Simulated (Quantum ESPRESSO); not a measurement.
**NbC (Niobocarbide) in Quantum ESPRESSO: the effect of functional**

Crystal: NbC (Niobocarbide).

```
Nb C
1.0
     0.00000    2.23455    2.23455
     2.23455    0.00000    2.23455
     2.23455    2.23455    0.00000
Nb C
1 1
Direct
  0.00000 0.00000 0.00000
  0.50000 0.50000 0.50000
```

Alike in all runs:

* Program: Quantum ESPRESSO 7.5
* Task: band structure
* Potentials or basis: SG15 PBE 1.2
* Cutoff: 1197 eV
* Density cutoff: 4789 eV
* k mesh: 8 × 8 × 8
* Occupations: fermi-dirac, width 0.05 eV
* Spin: no spin polarisation

```tsv
functional	pressure (GPa)
r2SCAN	2.3
SCAN	?
TPSS	3.4
```

What does the run with functional SCAN give?

Pressure 1.6 GPa.

Caveats: the potentials were made for another functional, which shifts forces and pressure.

Time and hardware: 3 timed runs behind this (inputs of 2 atoms) took 6.1 min of wall time each, on one thread of Arm Neoverse V2. The hosts were shared with other jobs.
